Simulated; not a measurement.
A plane-wave DFT run (scalar-relativistic PAW potentials unless the input names others): input and command.

```yaml
crystal:
  lattice:
    - [4.0087108283, 0.0, 0.0]
    - [0.0, 4.0087108283, 0.0]
    - [0.0, 0.0, 4.6022155239]
  atoms:
    - { symbol: Pb, position: [0.0, 0.5, 0.2564072297] }
    - { symbol: Pb, position: [0.5, 0.0, 0.7435927703] }
    - { symbol: O, position: [0.0, 0.0, 0.0] }
    - { symbol: O, position: [0.5, 0.5, 0.0] }
basis:
  ecutwfc: 420
kpoints:
  mp_grid: { grid: [8, 8, 6] }
hamiltonian:
  xc: pbe
  dispersion: d3bj
scf:
  max_iter: 80
output:
  forces: true
  eigenvalues: true
  stress: true
```

```bash
dft run input.yaml --threads 1 --pin off --max-ram 2560MiB --backend cpu --events-out ev --progress --plain --runs-dir out
```

Problem. Will this input run?

Solution. The program refuses it, because of no occupation method (scf.occupations: {"method": "gaussian", "width": 0.02} → not typed). With the sound run's settings it is accepted.

Abridged log:
```
Error: YAML parse error: `scf.occupations.method` is required: fixed only where the cell keeps a band gap throughout the run, explicit beside scf.occupations.values (under evaluate: without them), else a smearing such as fermi_dirac (scf.occupations.width is optional; its entry in the input reference gives the default)
```